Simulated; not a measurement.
# Al: how well frozen cores do

Does the method matter for Al? The same cell, functional and mesh are run with LAPW, all electrons, PAW on the default files and datasets made for this crystal.

This is Al in the bcc structure; at room conditions it is fcc.

Program: an electronic-structure code. Level of theory: DFT r²SCAN, scalar-relativistic. These are calculated values, not measurements.

### 1 Starting point

The structure is cubic, space group Im-3m (No. 229). The conventional cell has a = 3.182 Å, b = 3.182 Å, c = 3.182 Å, α = 90.00°, β = 90.00°, γ = 90.00°. Al (site symmetry m-3m) has 8 Al at 2.76 Å as nearest neighbours.

As a file:

```cif
data_structure
_symmetry_space_group_name_H-M 'P 1'
_symmetry_Int_Tables_number 1
_cell_length_a 2.7561
_cell_length_b 2.7561
_cell_length_c 2.7561
_cell_angle_alpha 109.471
_cell_angle_beta 109.471
_cell_angle_gamma 109.471
_cell_volume 16.12
loop_
_atom_site_label
_atom_site_type_symbol
_atom_site_fract_x
_atom_site_fract_y
_atom_site_fract_z
_atom_site_occupancy
Al1 Al 0.00000 0.00000 0.00000 1
```

The cell is one relaxed in the Materials Project, used as it stands.

### 2 LAPW, all electrons

Input file input.yaml:

```yaml
crystal:
  lattice:
    - [-1.59121869, 1.59121869, 1.59121869]
    - [1.59121869, -1.59121869, 1.59121869]
    - [1.59121869, 1.59121869, -1.59121869]
  atoms:
    - { symbol: Al, position: [0.0, 0.0, 0.0] }
kpoints:
  mp_grid: { grid: [18, 18, 18] }
  band_path:
    path:
      - [0.0, 0.0, 0.0]
      - [0.5, -0.5, 0.5]
      - [0.0, 0.0, 0.5]
      - [0.0, 0.0, 0.0]
      - [0.25, 0.25, 0.25]
      - [0.5, -0.5, 0.5]
      - [0.25, 0.25, 0.25]
      - [0.0, 0.0, 0.5]
    npoints: 8
scf:
  occupations: { method: fermi_dirac, width: 0.08 }
hamiltonian:
  xc: r2scan
  pseudopotentials: { kind: all_electron, lapw: { basis_error: 0.0005 } }
output:
  forces: true
  stress: true
  eigenvalues: true
  populations: true
  dos: { projected: true, de: 0.2, e_range: [-14, 8] }
```

Started as:

```console
$ dft run input.yaml --threads 1 --pin off --max-ram 2048MiB --backend cpu --events-out ev --progress --plain --runs-dir out
```

The log of the run, shortened:

```text
Al: projections on atomic orbitals take those of the free atom 1s2 2s2 2p6 3s2 3p1, of charge +0.00 (hamiltonian.pseudopotentials.projection_atoms)
LAPW: plane waves up to 6.567 Å⁻¹, error target 5.0e-4 eV per atom; small_component_spin mean_spin; Al in spheres of 1.378 Å, 11 of its electrons in bands, Dirac shells []
[...]
Pseudopotentials: kind: all_electron
Pseudopotential: Al, LAPW, valence charge 11, Koelling and Harmon's equation, gaussian nucleus
Functional definition: r2SCAN
[...]
Crystal: 1 atoms, lattice volume = 16.116 Å³
Basis set: ecut = 164.2860624496969 eV, 79 PW (Γ), exchange–correlation at level 3
Bands: 10, of which v1, the nominal top of the filled ones, is band 6 counted from 1 (5 counted from 0)
Symmetry: 48 space group operations
Space group: Im-3m (ITA 229), of the structure as read, at distance tolerance 2.5e-5 Å
k-points: 195 of 5832
[...]
SCF iter   1: F=—  HF=-6610.393892 eV  |F-HF|=—  |Δ(HF+E_count)|=         —  Δρ=1.31e-2  dr2=1.84e-2  dr2_τ=1.22e-3  ethr=1.66e-4  ⟨swp⟩=3.3  Hψ=14988  notcnv=0
[...]
the basis was enlarged: its passes take 462.4 KiB over the memory plan, 1 of 1 planned eigensolver slots
SCF iter   5: F=-6610.441745 eV  HF=-6610.441745 eV  |F-HF|=1.32e-7  |Δ(HF+E_count)|=   7.66e-6  Δρ=8.71e-6  dr2=7.13e-9  dr2_τ=9.74e-9  ethr=8.29e-10  ⟨swp⟩=2.9  Hψ=5576  notcnv=0
[...]
NSCF: frozen V_eff on 57 k-points
SCF converged after 5 iterations
Free energy (F): -6610.441745 eV
[...]
E sigma→0 (E₀):  -6610.437663 eV
Entropy (-TS):   -0.008163 eV (-8.163 meV/atom)
Fermi energy:    10.174373 eV
[...]
--- Forces (eV/Å), atoms counted from 1 ---
  atom   1  Al     0.00000000     0.00000000     0.00000000
[...]
--- Stress (GPa, compression-positive) ---
        0.596837       0.000000      -0.000000
        0.000000       0.596837      -0.000000
       -0.000000      -0.000000       0.596837
  P = ⅓ Tr σ = 0.5968 GPa (5.968 kbar)
--- Band table (eV; the first three rows and the last of 195) ---
  k-point 0: bands = ["-96.9320", "-56.6063", "-56.6063", "-56.6063", "-1.8923", "24.4092", "24.4092", "24.4092", "26.4668", "26.4668"]
[...]
--- Löwdin populations: 1 site ---
  site symbol       q [e]
     0     Al     12.9472
  spilling = 0.004064 (of n_electrons = 13.000000)
```

Run time: 8 s. Hardware: 1 thread, shared host.

This run gives: pressure 0.60 GPa; no gap.

At the corners of the path (eV, zero at the Fermi level):

```csv
point,band 3,band 4,band 5,band 6,band 7,band 8,band 9
Γ,-66.78,-66.78,-12.07,14.23,14.23,14.23,16.29
H,-66.80,-66.80,2.02,2.02,2.02,2.93,2.93
N,-66.79,-66.78,-4.84,-4.06,8.76,9.00,10.79
Γ,-66.78,-66.78,-12.07,14.23,14.23,14.23,16.29
P,-66.79,-66.79,-1.22,-1.22,-1.22,0.91,23.56
H,-66.80,-66.80,2.02,2.02,2.02,2.93,2.93
P,-66.79,-66.79,-1.22,-1.22,-1.22,0.91,23.56
N,-66.79,-66.78,-4.84,-4.06,8.76,9.00,10.79
```

States per cell in windows of 1 eV (zero at the Fermi level; grid of 0.20 eV, so sharp peaks spill over the borders):

```csv
from,to,total,Al 3p,Al 3s
-10,-9,0.16,0.10,0.06
-9,-8,0.20,0.12,0.07
-8,-7,0.22,0.15,0.07
-7,-6,0.25,0.17,0.08
-6,-5,0.29,0.21,0.08
-5,-4,0.31,0.25,0.06
-4,-3,0.28,0.20,0.07
-3,-2,0.33,0.20,0.12
-2,-1,0.38,0.26,0.11
-1,0,0.35,0.23,0.10
0,1,0.39,0.25,0.11
1,2,0.42,0.27,0.11
2,3,0.46,0.31,0.11
3,4,0.43,0.29,0.09
4,5,0.44,0.27,0.08
```

### 3 PAW on the default files

input.yaml, as its differences from that of step 2:

```diff
@@ -24,3 +24,3 @@
   xc: r2scan
-  pseudopotentials: { kind: all_electron, lapw: { basis_error: 0.0005 } }
+  pseudopotentials: { kind: paw }
 output:
@@ -29,3 +29,9 @@
   eigenvalues: true
+  efg: { contact_densities: true }
   populations: true
+  bader: true
   dos: { projected: true, de: 0.2, e_range: [-14, 8] }
+  write_density: true
+  write_potential: true
+  elf: true
+  volumetric_format: npy
```

Started as:

```console
$ dft run input.yaml --threads 1 --pin off --max-ram 2048MiB --backend cpu --events-out ev --progress --plain --runs-dir out
```

The log of the run, shortened:

```text
[...]
Pseudopotentials: kind: paw
Pseudopotential: Al, paw, valence charge 3, recommended cutoff 500 eV (meta_gga)
[... 1 set-up line as earlier in the session ...]
[...]
Crystal: 1 atoms, lattice volume = 16.116 Å³
Basis set: ecut = 500 eV, 381 PW (Γ), exchange–correlation on 96×96×96 points (64 copies of the dense FFT grid, shifted against one another)
Bands: 6, of which v1, the nominal top of the filled ones, is band 2 counted from 1 (1 counted from 0)
[... 2 set-up lines as earlier in the session ...]
k-points: 195 of 5832
[...]
SCF iter   1: F=—  HF=-540.295906 eV  |F-HF|=—  |Δ(HF+E_count)|=         —  Δρ=4.06e-3  dr2=2.96e-3  dr2_τ=4.37e-3  ethr=1.77e-3  ⟨swp⟩=4.6  Hψ=10374  notcnv=0
[...]
Fermi energy:    8.256926 eV
[...]
--- Forces (eV/Å), atoms counted from 1 ---
  atom   1  Al    -0.00000000     0.00000000     0.00000000
[...]
--- Stress (GPa, compression-positive) ---
        0.472966      -0.000000       0.000000
       -0.000000       0.472966       0.000000
       -0.000000       0.000000       0.472966
  P = ⅓ Tr σ = 0.4730 GPa (4.730 kbar)
--- PAW observables at the nuclei: V_zz in 10²¹ V/m², potentials from the cell's mean, atoms counted from 1 ---
  atom   1  Al V_zz =    +0.000000   η = 0.0000   by run symmetry: forbidden
            electrostatic potential = -1229.265064 V   contact ρ = 10068.896187 e/Å³
--- Band table (eV; the first three rows and the last of 195) ---
  k-point 0: bands = ["-3.7924", "22.3655", "22.3655", "22.3655", "24.5415", "24.5415"]
[...]
--- Löwdin populations: 1 site ---
  site symbol       q [e]
     0     Al      2.9436
  spilling = 0.018786 (of n_electrons = 3.000000)
--- Bader charges: 1 site ---
  site symbol  charge [e]  shift [e]
     0     Al      0.0000     0.0000
  estimated error of the sums over rays = 6.5e-8 e
```

Wall time 16 s (1 thread, shared host).

Read from it: pressure 0.47 GPa; no gap.

The fields are shown in the conventional cell of this run's space group, carried over from its grid by interpolation.

Density in a lattice plane of the grid's cell (edges 3.18 and 3.18 Å, at 0.000 of the third edge), which holds Al.

Values in e/Å³, 12 rows by 12 columns:
```
0.07 0.08 0.13 0.19 0.20 0.18 0.17 0.18 0.20 0.19 0.13 0.08
0.11 0.13 0.17 0.21 0.20 0.18 0.17 0.18 0.20 0.21 0.17 0.13
0.18 0.19 0.21 0.21 0.19 0.18 0.17 0.18 0.19 0.21 0.21 0.19
0.20 0.20 0.20 0.19 0.18 0.17 0.17 0.17 0.18 0.19 0.20 0.20
0.18 0.18 0.18 0.18 0.17 0.17 0.17 0.17 0.17 0.18 0.18 0.18
0.17 0.17 0.17 0.17 0.17 0.17 0.17 0.17 0.17 0.17 0.17 0.17
0.18 0.18 0.18 0.18 0.17 0.17 0.17 0.17 0.17 0.18 0.18 0.18
0.20 0.20 0.20 0.19 0.18 0.17 0.17 0.17 0.18 0.19 0.20 0.20
0.18 0.19 0.21 0.21 0.19 0.18 0.17 0.18 0.19 0.21 0.21 0.19
0.11 0.13 0.17 0.21 0.20 0.18 0.17 0.18 0.20 0.21 0.17 0.13
0.07 0.08 0.13 0.19 0.20 0.18 0.17 0.18 0.20 0.19 0.13 0.08
0.06 0.07 0.11 0.18 0.20 0.18 0.17 0.18 0.20 0.18 0.11 0.07
```
Columns run along the first of these edges and rows up along the second, over one cell in 12 and 12 even steps from the bottom left corner. Atoms in the plane (fractional): Al at (0.00, 0.00).

ELF in the same plane.

Ten even steps from ' ' (0.02) to '@' (0.59):
```
::..    ..--**%%@@%%%%######%%%%@@%%**--..    ..
        ::==##%%@@%%%%######%%%%@@%%##==::      
    ..::==**%%@@@@%%%%######%%%%@@@@%%**==::..  
::::--++##%%@@@@@@%%%%######%%%%@@@@@@%%##++--::
****##%%@@@@@@@@@@%%%%######%%%%@@@@@@@@@@%%##**
%%%%%%@@@@@@@@@@%%%%%%######%%%%%%@@@@@@@@@@%%%%
%%%%@@@@@@@@%%%%%%%%##########%%%%%%%%@@@@@@@@%%
%%%%%%%%%%%%%%%%%%##############%%%%%%%%%%%%%%%%
################################################
################################################
################################################
%%%%%%%%%%%%%%%%%%##############%%%%%%%%%%%%%%%%
%%%%@@@@@@@@%%%%%%%%##########%%%%%%%%@@@@@@@@%%
%%%%%%@@@@@@@@@@%%%%%%######%%%%%%@@@@@@@@@@%%%%
****##%%@@@@@@@@@@%%%%######%%%%@@@@@@@@@@%%##**
::::--++##%%@@@@@@%%%%######%%%%@@@@@@%%##++--::
    ..::==**%%@@@@%%%%######%%%%@@@@%%**==::..  
        ::==##%%@@%%%%######%%%%@@%%##==::      
::..    ..--**%%@@%%%%######%%%%@@%%**--..    ..
..::..    ::**##%%%%%%######%%%%%%##**::    ..::
```
Columns run along the first of these edges and rows up along the second, over one cell in 24 and 20 even steps from the bottom left corner. Atoms in the plane (fractional): Al at (0.00, 0.00).

Both are smooth fields of the valence electrons: close to the nuclei they are not physical.

The highest ELF values outside the cores: 0.64 on the Al–Al line, 1.4 Å from Al.

### 4 Datasets made for this crystal

input.yaml, as its differences from that of step 3:

```diff
@@ -24,3 +24,3 @@
   xc: r2scan
-  pseudopotentials: { kind: paw }
+  pseudopotentials: { kind: all_electron, datasets: crystal }
 output:
@@ -30,8 +30 @@
   efg: { contact_densities: true }
-  populations: true
-  bader: true
-  dos: { projected: true, de: 0.2, e_range: [-14, 8] }
-  write_density: true
-  write_potential: true
-  elf: true
-  volumetric_format: npy
```

Started as:

```console
$ dft run input.yaml --threads 1 --pin off --max-ram 2048MiB --backend cpu --events-out ev --progress --plain --runs-dir out
```

The log of the run, shortened:

```text
[...]
[... 1 set-up line as earlier in the session ...]
Pseudopotential: Al, paw, valence charge 3, recommended cutoff 140 eV (normal), Koelling and Harmon's equation, gaussian nucleus
[... 1 set-up line as earlier in the session ...]
[...]
Crystal: 1 atoms, lattice volume = 16.116 Å³
Basis set: ecut = 140 eV, 55 PW (Γ), exchange–correlation on 45×45×45 points (27 copies of the dense FFT grid, shifted against one another)
Bands: 6, of which v1, the nominal top of the filled ones, is band 2 counted from 1 (1 counted from 0)
[... 2 set-up lines as earlier in the session ...]
k-points: 195 of 5832
[...]
SCF iter   1: F=—  HF=-6610.389066 eV  |F-HF|=—  |Δ(HF+E_count)|=         —  Δρ=2.15e-2  dr2=7.60e-2  dr2_τ=1.93e-3  ethr=2.19e-3  ⟨swp⟩=2.9  Hψ=7298  notcnv=0
[...]
In the spheres:  the bands' charges fall short by 6.3e-7 e at most (sound up to 1e-3)
Fermi energy:    10.174350 eV
[...]
  The terms above E_closure are by the made datasets' own strengths, without shells solved beside the bands.
--- Forces (eV/Å), atoms counted from 1 ---
  atom   1  Al    -0.00000000     0.00000000    -0.00000000
[...]
--- Stress (GPa, compression-positive) ---
        0.591479       0.000000       0.000000
        0.000000       0.591479       0.000000
        0.000000       0.000000       0.591479
  P = ⅓ Tr σ = 0.5915 GPa (5.915 kbar)
--- PAW observables at the nuclei: V_zz in 10²¹ V/m², potentials from the cell's mean, atoms counted from 1 ---
  atom   1  Al V_zz =    -0.000000   η = 0.0000   by run symmetry: forbidden
            electrostatic potential = -1229.944449 V   contact ρ = 10072.529803 e/Å³
--- Band table (eV; the first three rows and the last of 195) ---
  k-point 0: bands = ["-1.8922", "24.4083", "24.4083", "24.4083"]
[...]
```

It took 7.6 s on 1 thread, shared host.

Read from it: pressure 0.59 GPa; no gap.

```csv
atom,contact density (e/Å³)
Al,10072.53
```

### 5 Side by side

| method | pressure (GPa) | SCF cycles, all passes |
| --- | --- | --- |
| LAPW | 0.60 | 5 |
| PAW | 0.47 | 6 |
| crystal datasets | 0.59 | 5 |

### 6 Results

```
         quantity                                           value
         pressure  LAPW 0.60, PAW 0.47, crystal datasets 0.59 GPa
       gap (LAPW)                                            none
highest ELF (PAW)                            0.64, 1.38 Å from Al
```

What this shows: At this geometry the cell is under compression of 0.6 GPa, so it would expand if let go. The count of 11 electrons in bands leaves a band partly filled, so there is no gap. Al 3p carries the largest share, 68 %, of the projected states within 0.3 eV of the Fermi level. The projection holds only the free atom's occupied shells (Al 3s, Al 3p in this range). PAW lies -0.12 GPa from LAPW in pressure.
